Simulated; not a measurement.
# LuNiC2 (Amm2): further runs

One crystal, LuNiC2, is run at these levels: r2SCAN+U; tasks: projected density of states.

All numbers are computed with an electronic-structure code; they aren't measurements. Logs are shortened: lines on timing, memory, paths and dates and some standing lists are left out, and cuts for length are marked.

### 1 The crystal as given

It takes space group Amm2 (No. 38, orthorhombic). Conventional cell: a = 3.448 Å, b = 4.457 Å, c = 5.914 Å, α = 90.00°, β = 90.00°, γ = 90.00°. Lu (site symmetry mm2) has 8 C at 2.56 to 2.60 Å and 6 Ni at 2.88 to 2.89 Å as nearest neighbours. Ni (site symmetry mm2) is surrounded by 4 C at 1.91 to 1.96 Å. C (site symmetry m) is surrounded by 1 C at 1.37 Å.

The cell is a database's computed one.

### 2 Projected density of states, r2SCAN+U, collinear spin, ferromagnetic start

File input.yaml:

```yaml
crystal:
  lattice:
    - [3.44770319, 0.0, 0.0]
    - [0.0, 2.22836484, 2.95699915]
    - [0.0, -2.22836484, 2.95699915]
  atoms:
    - { symbol: Lu, position: [0.0, 0.99823287, 0.99823287] }
    - { symbol: Ni, position: [0.5, 0.38890523, 0.38890523], spin: 1.0 }
    - { symbol: C, position: [0.5, 0.54479085, 0.85307206] }
    - { symbol: C, position: [0.5, 0.85307206, 0.54479085] }
hamiltonian:
  xc: r2scan
  pseudopotentials: { kind: paw }
  hubbard: { sites: [{ species: Ni, l: d, u_eff: 4.0 }] }
magnetization:
  spin_polarized: true
kpoints:
  mp_grid: { grid: [8, 8, 8] }
scf:
  occupations: { method: fermi_dirac, width: 0.05 }
  n_extra_bands: 10
output:
  forces: true
  stress: true
  eigenvalues: true
  dos: { projected: true, de: 0.05, nscf_kmesh: { grid: [12, 12, 12] } }
```

Potentials or basis: built-in PAW.

Started as:

```
$ dft run input.yaml --threads 2 --pin off --max-ram 5632MiB --backend cpu --events-out ev --progress --plain --runs-dir out
```

The log of the run:

```text
Warning: RAYON_NUM_THREADS=2 ignored (pool sized by the plan → 2); use --threads N
Lu: projections on atomic orbitals take those of the free atom [Kr 4d10] 4f14 5s2 5p6 5d1 6s2, of charge +0.00 (hamiltonian.pseudopotentials.projection_atoms); the dataset's partial waves leave at most 5.1e-5 of an orbital's norm unspanned inside its sphere
Ni: projections on atomic orbitals take those of the free atom [Ne] 3s2 3p6 3d8 4s2, of charge +0.00 (hamiltonian.pseudopotentials.projection_atoms); the dataset's partial waves leave at most 1.6e-6 of an orbital's norm unspanned inside its sphere
C: projections on atomic orbitals take those of the free atom [He] 2s2 2p2, of charge +0.00 (hamiltonian.pseudopotentials.projection_atoms); the dataset's partial waves leave at most 3.7e-9 of an orbital's norm unspanned inside its sphere
scf.n_extra_bands = 10 over 26 filled bands (N_el = 51.0): the run solves 36 bands
Engine: dft, aarch64-unknown-linux-gnu
Pseudopotentials: kind: paw
Pseudopotential: Lu, paw, valence charge 25, recommended cutoff 500 eV (meta_gga), Lu.paw
Pseudopotential: Ni, paw, valence charge 18, recommended cutoff 500 eV (meta_gga), Ni.paw
Pseudopotential: C, paw, valence charge 4, recommended cutoff 500 eV (meta_gga), C.paw
Functional definition: r2SCAN
  parameter k0 = 0.174
  parameter k1 = 0.065
  parameter a1 = 4.9479
  exchange = r2scan_x(k0 = k0, k1 = k1, a1 = a1)
  correlation = r2scan_c
Crystal: 4 atoms, lattice volume = 45.436 Å³
Basis set: ecut = 500 eV, 1147 PW (Γ), exchange–correlation on 108×120×120 points (64 copies of the dense FFT grid, shifted against one another)
Bands: 36, of which v1, the nominal top of the filled ones, is band 26 counted from 1 (25 counted from 0)
Symmetry: 4 space group operations
Space group: Amm2 (ITA 38), of the structure as read, at distance tolerance 3.6e-5 Å
Magnetic group: BNS 38.187 (UNI 285), of the structure as read, at distance tolerance 3.6e-5 Å
k-points: 105 of 512 (time reversal used)
Non-local potential: Lu, projectors of the file, l = 0: 3, l = 1: 2, l = 2: 2, l = 3: 3
Non-local potential: Ni, projectors of the file, l = 0: 3, l = 1: 2, l = 2: 3, l = 3: 1
Non-local potential: C, projectors of the file, l = 0: 2, l = 1: 2, l = 2: 1
PAW form: soft (Blöchl's): semilocal exchange-correlation on the pseudo side does not see the compensation charge
[... 52 lines left out ...]
this state was not tested for a lower state beside it, because the mixer in use, unlike msr1, does not test its closes by its own steps (another_mixer; see scf.mixing.algorithm and scf.lower_state_search)
NSCF: frozen V_eff on 301 k-points
SCF converged after 28 iterations
Magnetization: -0.0000 μB (25.5000 up, 25.5000 down)
Absolute magnetization: 0.0000 μB (∫|ρ↑−ρ↓|, with the PAW one-centre terms)
Spin contamination: 0.0000 ħ² per cell (⟨S²⟩ above its minimum at these occupations)
Per-site moments (μB) at R_I (Å): [(-7.281935745825754e-7, 1.0578613314700311), (-1.3334113574285386e-6, 0.7868032991632538), (7.147087935951131e-7, 0.5667444825872413), (7.147087934895884e-7, 0.5667444825872413)]
Free energy (F): -21091.949569 eV
Harris-Foulkes:  -21091.949569 eV  (|F-HF|=1.38e-10)
Internal energy: -21091.943141 eV  (E = F + TS)
E sigma→0 (E₀):  -21091.946355 eV
Entropy (-TS):   -0.006429 eV (-1.607 meV/atom)
Fermi energy:    16.879993 eV
--- Per-component energies (eV) ---
  E_band       = -227.551161
  E_kinetic    = 885.596592
  E_local      = -10338.109196  (includes V_loc(G=0)·N_el)
  E_nonlocal   = 1264.516813
  E_hartree    = 4349.456328
  E_xc         = -390.772997
  E_vxc        = -543.914402  (∫ρ·V_xc dr)
  E_hubbard    = 1.966224  (on-site DFT+U / exact-exchange correction)
  E_vhub       = -13.663881  (the Hubbard potential's part of the band-sum identity)
  E_paw        = -9230.133149  (= ΣΔE_a)
  E_vpaw       = -212.730441  (= ΣTr[D̂ρ^β])
  E_aug_tail   = 0.000256  (compensation charges beyond the density's cutoff)
  E_vtau       = 31.840205  (kinetic-family band-sum trace: ∫τ·v_τ [+ j·A + Jᵃ·Aᵃ] dr)
  E_ewald      = -7634.791918
  E_core_change = 0.327907  (= ΣΔE_core)
  E_smearing   = -0.006429  (= −TS)
  E_closure    = -0.000000  (closes the sum)
  Σ components = -21091.949569   (vs F -21091.949569, Δ=0.00e0)
--- Forces (eV/Å), atoms counted from 1 ---
  atom   1  Lu     0.00000000    -0.00000000    -0.02687936
  atom   2  Ni     0.00000000     0.00000000     0.28019207
  atom   3  C      0.00000000     0.32941399    -0.12665432
  atom   4  C      0.00000000    -0.32941399    -0.12665432
  max |Σ_I F_I| component: 4.08e-6 eV/Å
--- Stress (GPa, compression-positive) ---
        0.610529       0.000000      -0.000000
        0.000000       1.324061      -0.000000
       -0.000000      -0.000000       3.259149
  P = ⅓ Tr σ = 1.7312 GPa (17.312 kbar)
--- Band table (eV; the first three rows and the last of 210) ---
  k-point 0 ↑: bands = ["-89.8373", "-49.0195", "-48.9586", "-48.4019", "-41.1382", "-11.1938", "-11.1502", "-11.1183", "-0.3662", "7.5343", "9.3202", "10.6017", "11.5037", "11.6349", "11.6456", "11.7043", "11.7272", "11.7744", "11.9533", "12.5709", "12.7299", "13.3257", "13.5723", "14.6540", "15.0493", "17.4497", "17.5412", "19.1730", "21.1351", "21.2831", "21.6730", "22.4799", "23.2171", "25.6208", "29.1523", "29.7597"]
  k-point 1 ↑: bands = ["-89.8373", "-49.0196", "-48.9587", "-48.4019", "-41.1375", "-11.1912", "-11.1685", "-11.1278", "-0.2683", "7.3054", "9.4204", "10.8013", "11.4629", "11.6251", "11.6568", "11.7073", "11.7320", "11.7728", "11.9737", "12.5631", "12.6507", "13.3323", "13.6859", "14.1043", "15.0258", "17.4035", "18.0345", "19.0926", "21.0789", "21.2306", "21.8105", "22.8358", "23.1123", "26.0505", "29.2258", "29.2293"]
  k-point 2 ↑: bands = ["-89.8373", "-49.0198", "-48.9588", "-48.4019", "-41.1359", "-11.2311", "-11.1849", "-11.1314", "-0.0209", "6.8238", "9.7006", "11.1298", "11.3569", "11.6086", "11.6856", "11.7068", "11.7379", "11.7723", "12.0043", "12.2749", "12.8246", "13.2967", "13.3231", "13.9092", "14.8199", "17.3792", "18.8491", "18.8614", "21.1936", "21.2538", "22.0296", "22.8020", "23.6587", "26.4936", "28.5840", "29.5208"]
  k-point 104 ↓: bands = ["-89.8372", "-49.0200", "-48.9595", "-48.4040", "-41.1195", "-11.4742", "-11.2560", "-11.2071", "0.6010", "7.7750", "8.9267", "10.2490", "10.9244", "11.6850", "11.7070", "11.7112", "11.7182", "11.7199", "11.7447", "11.7754", "12.6523", "12.8885", "13.6915", "14.5090", "14.5817", "16.0902", "18.6313", "21.6078", "22.6415", "23.1083", "23.3118", "23.8150", "24.0790", "26.6377", "26.9727", "28.9893"]
Occupation matrices written to <dir>
```

dos.tsv:

```text
# E-E_F[eV]	g_bin_mean(E)[states/eV]	N(E)	g_bin_mean_up(E)	g_bin_mean_dn(E)	N_up(E)	N_dn(E)
# format = dft-dos/2
# fermi_ev = 16.907344
# fermi_mp_grid = 12 12 12
# fermi_mp_shift = 0 0 0
# nscf_kmesh_grid = 12 12 12
# nscf_kmesh_shift = 0 0 0
# tetrahedron_fermi_ev = 16.895558
# g_bin_mean(E): the states in a bin one row spacing wide, centred on E, divided by that spacing. States that the method places at a single energy (under output.dos.method: tetrahedron, those of a tetrahedron whose four corners have one energy) are counted whole in the row whose bin holds that energy (on the edge of two bins, in the lower row). The sum of g_bin_mean over a run of rows, times the row spacing, is the number of states from half a spacing under the first of them to half a spacing over the last (a plain sum, not the trapezoid rule).
-107.244677	0.000000e0	0.000000e0	0.000000e0	0.000000e0	0.000000e0	0.000000e0
-107.194677	0.000000e0	0.000000e0	0.000000e0	0.000000e0	0.000000e0	0.000000e0
-107.144677	0.000000e0	0.000000e0	0.000000e0	0.000000e0	0.000000e0	0.000000e0
-107.094677	0.000000e0	0.000000e0	0.000000e0	0.000000e0	0.000000e0	0.000000e0
-107.044677	0.000000e0	0.000000e0	0.000000e0	0.000000e0	0.000000e0	0.000000e0
-106.994677	0.000000e0	0.000000e0	0.000000e0	0.000000e0	0.000000e0	0.000000e0
[... 2427 lines left out ...]
14.405323	0.000000e0	7.200000e1	0.000000e0	0.000000e0	3.600000e1	3.600000e1
14.455323	0.000000e0	7.200000e1	0.000000e0	0.000000e0	3.600000e1	3.600000e1
```

Wall time 4.2 min (2 threads of Arm Neoverse V2, shared host); peak memory 1.1 GiB.

Results:

```yaml
Free_energy: -21091.9496 eV
Pressure: 1.7 GPa
Largest_force: 0.353 eV/Å
Band_gap_on_the_k_mesh: none (metal or under the smearing width)
Net_moment: 0.00 μB per cell
Absolute_moment: 0.00 μB per cell
Density_of_states_at_the_Fermi_level: 0.81 states/eV per cell
```

Forces on the atoms (eV/Å):
```
Lu   0.000  0.000 -0.027
Ni   0.000  0.000  0.280
C    0.000  0.329 -0.127
C    0.000 -0.329 -0.127
```

Levels at points of the mesh, in eV from the Fermi level:
Spin up:
```tsv
k point	band 21	band 22	band 23	band 24	band 25	band 26	band 27	band 28	band 29	band 30
(0.00, 0.00, 0.00)	-4.15	-3.55	-3.31	-2.23	-1.83	0.57	0.66	2.29	4.26	4.40
(0.00, 0.00, -0.50)	-4.31	-3.81	-3.63	-2.64	-2.10	0.41	1.56	2.89	4.35	4.53
(0.00, -0.50, -0.50)	-4.27	-3.98	-3.86	-3.22	-1.84	1.53	2.24	2.97	4.26	5.35
(-0.50, 0.00, 0.00)	-4.12	-3.89	-2.85	-2.46	-1.14	-0.96	0.30	2.33	4.74	5.35
(-0.50, 0.00, -0.50)	-4.52	-3.81	-3.37	-2.49	-1.75	-1.54	2.81	3.17	5.54	6.01
(-0.50, -0.50, -0.50)	-4.23	-3.99	-3.19	-2.37	-2.30	-0.79	1.75	4.73	5.76	6.23
```
Spin down:
| k point | band 21 | band 22 | band 23 | band 24 | band 25 | band 26 | band 27 | band 28 | band 29 | band 30 |
| --- | --- | --- | --- | --- | --- | --- | --- | --- | --- | --- |
| (0.00, 0.00, 0.00) | -4.15 | -3.55 | -3.31 | -2.23 | -1.83 | 0.57 | 0.66 | 2.29 | 4.26 | 4.40 |
| (0.00, 0.00, -0.50) | -4.31 | -3.81 | -3.63 | -2.64 | -2.10 | 0.41 | 1.56 | 2.89 | 4.35 | 4.53 |
| (0.00, -0.50, -0.50) | -4.27 | -3.98 | -3.86 | -3.22 | -1.84 | 1.53 | 2.24 | 2.97 | 4.26 | 5.35 |
| (-0.50, 0.00, 0.00) | -4.12 | -3.89 | -2.85 | -2.46 | -1.14 | -0.96 | 0.30 | 2.33 | 4.74 | 5.35 |
| (-0.50, 0.00, -0.50) | -4.52 | -3.81 | -3.37 | -2.49 | -1.75 | -1.54 | 2.81 | 3.17 | 5.54 | 6.01 |
| (-0.50, -0.50, -0.50) | -4.23 | -3.99 | -3.19 | -2.37 | -2.30 | -0.79 | 1.75 | 4.73 | 5.76 | 6.23 |

States per cell in windows of 1 eV (zero at the Fermi level; states under -8 eV left out):
| from (eV) | up | down | Lu 4f up | Lu 4f down | Ni 3d down | Ni 3d up | Lu 5d up | Lu 5d down |
| --- | --- | --- | --- | --- | --- | --- | --- | --- |
| -8.0 | 0.61 | 0.61 | 0.01 | 0.01 | 0.10 | 0.10 | 0.04 | 0.04 |
| -7.0 | 1.43 | 1.43 | 0.08 | 0.08 | 0.36 | 0.36 | 0.11 | 0.11 |
| -6.0 | 7.45 | 7.45 | 6.55 | 6.55 | 0.27 | 0.27 | 0.09 | 0.09 |
| -5.0 | 1.40 | 1.40 | 0.28 | 0.28 | 0.75 | 0.75 | 0.08 | 0.08 |
| -4.0 | 2.19 | 2.19 | 0.04 | 0.04 | 1.60 | 1.60 | 0.15 | 0.15 |
| -3.0 | 1.42 | 1.42 | 0.01 | 0.01 | 0.91 | 0.91 | 0.12 | 0.12 |
| -2.0 | 0.49 | 0.49 | 0.00 | 0.00 | 0.22 | 0.22 | 0.08 | 0.08 |
| -1.0 | 0.39 | 0.39 | 0.00 | 0.00 | 0.09 | 0.09 | 0.14 | 0.14 |
| 0.0 | 0.50 | 0.50 | 0.00 | 0.00 | 0.12 | 0.12 | 0.20 | 0.20 |
| 1.0 | 0.83 | 0.83 | 0.00 | 0.00 | 0.15 | 0.15 | 0.31 | 0.31 |
| 2.0 | 0.82 | 0.82 | 0.00 | 0.00 | 0.10 | 0.10 | 0.38 | 0.38 |
| 3.0 | 0.54 | 0.54 | 0.00 | 0.00 | 0.04 | 0.04 | 0.30 | 0.30 |
| 4.0 | 0.74 | 0.74 | 0.00 | 0.00 | 0.02 | 0.02 | 0.51 | 0.51 |
| 5.0 | 1.35 | 1.35 | 0.00 | 0.00 | 0.03 | 0.03 | 0.85 | 0.85 |
| 6.0 | 1.44 | 1.44 | 0.00 | 0.00 | 0.04 | 0.04 | 0.66 | 0.66 |
| 7.0 | 1.06 | 1.06 | 0.00 | 0.00 | 0.02 | 0.02 | 0.40 | 0.40 |

Eigenvalues of the final occupation matrices:
| site | spin | trace | eigenvalues |
| --- | --- | --- | --- |
| site 1 | 1 | 4.40 | 0.71 0.90 0.91 0.92 0.96 |
| site 1 | 2 | 4.40 | 0.71 0.90 0.91 0.92 0.96 |

Caveat: the magnetic or orbital state may not be the lowest; spin-orbit coupling is left out, which moves the levels of the heavy elements; the PAW data sets come from PBE, with cores solved anew for the run's functional, which leaves a small shift of forces and pressure; the U is typed as a test and isn't derived for this compound; the density of states is complete only up to the lowest level of the last band computed; the starting moments weren't kept. The state reached can hang on the start; a lower one may exist.

### 3 Projected density of states, r2SCAN+U, collinear spin, ferromagnetic start

input.yaml, as its differences from that of step 2:

```diff
@@ -13,3 +13,3 @@
   pseudopotentials: { kind: paw }
-  hubbard: { sites: [{ species: Ni, l: d, u_eff: 4.0 }] }
+  hubbard: { sites: [{ species: Ni, l: d, u_eff: 5.0 }] }
 magnetization:
```

Potentials or basis: built-in PAW.

Started as:

```
$ dft run input.yaml --threads 2 --pin off --max-ram 5632MiB --backend cpu --events-out ev --progress --plain --runs-dir out
```

Wall time 3.8 min (2 threads of Arm Neoverse V2, shared host); peak memory 1.1 GiB.

The run converged. Its results:

| Property | Result |
| --- | --- |
| Free energy | -21091.4637 eV |
| Pressure | 2.1 GPa |
| Largest force | 0.410 eV/Å |
| Band gap on the k mesh | none (metal or under the smearing width) |
| Net moment | 0.00 μB per cell |
| Absolute moment | 0.00 μB per cell |
| Density of states at the Fermi level | 0.79 states/eV per cell |

Forces on the atoms (eV/Å):
```
Lu   0.000  0.000 -0.038
Ni   0.000  0.000  0.335
C    0.000  0.382 -0.149
C    0.000 -0.382 -0.149
```

Stress tensor (GPa, compression positive):
```
0.46 0.00 0.00
0.00 1.70 0.00
0.00 0.00 4.01
```

Levels at points of the mesh, in eV from the Fermi level:
Spin up:
| k point | band 23 | band 24 | band 25 | band 26 | band 27 | band 28 |
| --- | --- | --- | --- | --- | --- | --- |
| (0.00, 0.00, 0.00) | -3.45 | -2.19 | -1.91 | 0.62 | 0.65 | 2.31 |
| (0.00, 0.00, -0.50) | -3.84 | -2.75 | -2.16 | 0.43 | 1.57 | 2.91 |
| (0.00, -0.50, -0.50) | -3.84 | -3.40 | -1.97 | 1.51 | 2.23 | 2.99 |
| (-0.50, 0.00, 0.00) | -2.81 | -2.61 | -1.23 | -1.00 | 0.35 | 2.35 |
| (-0.50, 0.00, -0.50) | -3.43 | -2.65 | -1.77 | -1.61 | 2.84 | 3.19 |
| (-0.50, -0.50, -0.50) | -3.36 | -2.52 | -2.45 | -0.75 | 1.75 | 4.76 |
Spin down:
```tsv
k point	band 22	band 23	band 24	band 25	band 26	band 27	band 28	band 29
(0.00, 0.00, 0.00)	-3.75	-3.45	-2.19	-1.91	0.62	0.65	2.31	4.27
(0.00, 0.00, -0.50)	-3.95	-3.84	-2.75	-2.16	0.43	1.57	2.91	4.36
(0.00, -0.50, -0.50)	-4.13	-3.84	-3.40	-1.97	1.51	2.23	2.99	4.26
(-0.50, 0.00, 0.00)	-4.12	-2.81	-2.61	-1.23	-1.00	0.35	2.35	4.74
(-0.50, 0.00, -0.50)	-4.02	-3.43	-2.65	-1.77	-1.61	2.84	3.19	5.55
(-0.50, -0.50, -0.50)	-3.97	-3.36	-2.52	-2.45	-0.75	1.75	4.76	5.76
```

States per cell in windows of 1 eV (zero at the Fermi level; states under -8 eV left out):
| from (eV) | up | down | Lu 4f down | Lu 4f up | Ni 3d down | Ni 3d up | Lu 5d up | Lu 5d down |
| --- | --- | --- | --- | --- | --- | --- | --- | --- |
| -8.0 | 0.65 | 0.65 | 0.01 | 0.01 | 0.12 | 0.12 | 0.04 | 0.04 |
| -7.0 | 1.48 | 1.48 | 0.09 | 0.09 | 0.40 | 0.40 | 0.11 | 0.11 |
| -6.0 | 7.47 | 7.47 | 6.60 | 6.59 | 0.30 | 0.30 | 0.09 | 0.09 |
| -5.0 | 1.86 | 1.86 | 0.24 | 0.24 | 1.19 | 1.19 | 0.10 | 0.10 |
| -4.0 | 1.79 | 1.79 | 0.03 | 0.03 | 1.25 | 1.25 | 0.13 | 0.13 |
| -3.0 | 1.32 | 1.32 | 0.01 | 0.01 | 0.80 | 0.80 | 0.12 | 0.12 |
| -2.0 | 0.44 | 0.44 | 0.00 | 0.00 | 0.17 | 0.17 | 0.08 | 0.08 |
| -1.0 | 0.39 | 0.39 | 0.00 | 0.00 | 0.08 | 0.08 | 0.14 | 0.14 |
| 0.0 | 0.50 | 0.50 | 0.00 | 0.00 | 0.11 | 0.11 | 0.21 | 0.21 |
| 1.0 | 0.83 | 0.83 | 0.00 | 0.00 | 0.15 | 0.15 | 0.32 | 0.32 |
| 2.0 | 0.81 | 0.81 | 0.00 | 0.00 | 0.10 | 0.10 | 0.38 | 0.38 |
| 3.0 | 0.54 | 0.54 | 0.00 | 0.00 | 0.04 | 0.04 | 0.31 | 0.31 |
| 4.0 | 0.75 | 0.75 | 0.00 | 0.00 | 0.02 | 0.02 | 0.52 | 0.52 |
| 5.0 | 1.35 | 1.35 | 0.00 | 0.00 | 0.03 | 0.03 | 0.85 | 0.85 |
| 6.0 | 1.43 | 1.43 | 0.00 | 0.00 | 0.03 | 0.03 | 0.65 | 0.65 |
| 7.0 | 1.06 | 1.06 | 0.00 | 0.00 | 0.02 | 0.02 | 0.40 | 0.40 |

Eigenvalues of the final occupation matrices:
| site | spin | trace | eigenvalues |
| --- | --- | --- | --- |
| site 1 | 1 | 4.41 | 0.71 0.90 0.92 0.93 0.96 |
| site 1 | 2 | 4.41 | 0.71 0.90 0.92 0.93 0.96 |

Caveat: the magnetic or orbital state may not be the lowest; spin-orbit coupling is left out, which moves the levels of the heavy elements; the PAW data sets come from PBE, with cores solved anew for the run's functional, which leaves a small shift of forces and pressure; the U is typed as a test and isn't derived for this compound; the density of states is complete only up to the lowest level of the last band computed; the starting moments weren't kept.
